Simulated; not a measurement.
Method: DFT PBE+D3(BJ), scalar-relativistic, plane waves, PAW. Settings: cutoff 420 eV, Γ-centred meshes spaced at most about 0.3 Å⁻¹, and about 0.25 Å⁻¹ or finer for metals (2π included), Gaussian smearing. No spin polarisation.

Each guess is relaxed in cell and atoms at zero pressure, on a coarse mesh first where it starts far from rest and then on a converged one. The steps can't lower the symmetry of the start, but it can rise. Energies are static (0 K, no zero-point motion).

This guess for GaAs isn't its lowest structure:

```yaml
crystal:
  lattice:
    - [4.28195, 0.00000, 0.00000]
    - [-2.14098, 3.70828, 0.00000]
    - [0.00000, 0.00000, 7.56000]
  atoms:
    - { symbol: Ga, position: [0.00000, 0.00000, 0.75000] }
    - { symbol: Ga, position: [0.00000, 0.00000, 0.25000] }
    - { symbol: As, position: [0.33333, 0.66667, 0.75000] }
    - { symbol: As, position: [0.66667, 0.33333, 0.25000] }
```

Question: What does it relax into?

Answer: P6_3/mmc at 30.0 Å³/atom → P6_3/mmc at 25.3 Å³/atom. Conventional cell: a = 4.080 Å, c = 7.032 Å. Ga is surrounded by 3 As at 2.36 Å; around As lie 3 Ga at 2.36 Å.

```cif
data_structure
_symmetry_space_group_name_H-M 'P6_3/mmc'
_symmetry_Int_Tables_number 194
_cell_length_a 4.0802
_cell_length_b 4.0802
_cell_length_c 7.0315
_cell_angle_alpha 90.000
_cell_angle_beta 90.000
_cell_angle_gamma 120.000
_cell_volume 101.38
loop_
_atom_site_label
_atom_site_type_symbol
_atom_site_symmetry_multiplicity
_atom_site_Wyckoff_symbol
_atom_site_fract_x
_atom_site_fract_y
_atom_site_fract_z
_atom_site_occupancy
Ga1 Ga 2 b 0.00000 0.00000 0.75000 1
As1 As 2 d 0.33333 0.66667 0.75000 1
```

Question: How far does this end lie above the lowest form of GaAs relaxed in the same way, and what is that form?

Answer: It lies 0.51 eV/atom above the lowest of the 3 forms computed, a structure that the Crystallography Open Database (COD) lists, of the zinc blende type. Space group F-43m (No. 216), cubic, a = 5.675 Å. Ga is surrounded by 4 As at 2.46 Å; As is surrounded by 4 Ga at 2.46 Å. That form has 22.8 Å³/atom and a gap of 0.43 eV on its mesh; the guess's end has none. Counting As atoms around Ga (those within 1.25 times the shortest such distance or 1.15 times the sum of covalent radii), the guess's end has Ga 3 and the lowest form has Ga 4.

Kohn–Sham gaps at this level usually fall short of measured ones. Some structure types and database cells were kept out of the candidates from the start, so a known form may be missing.
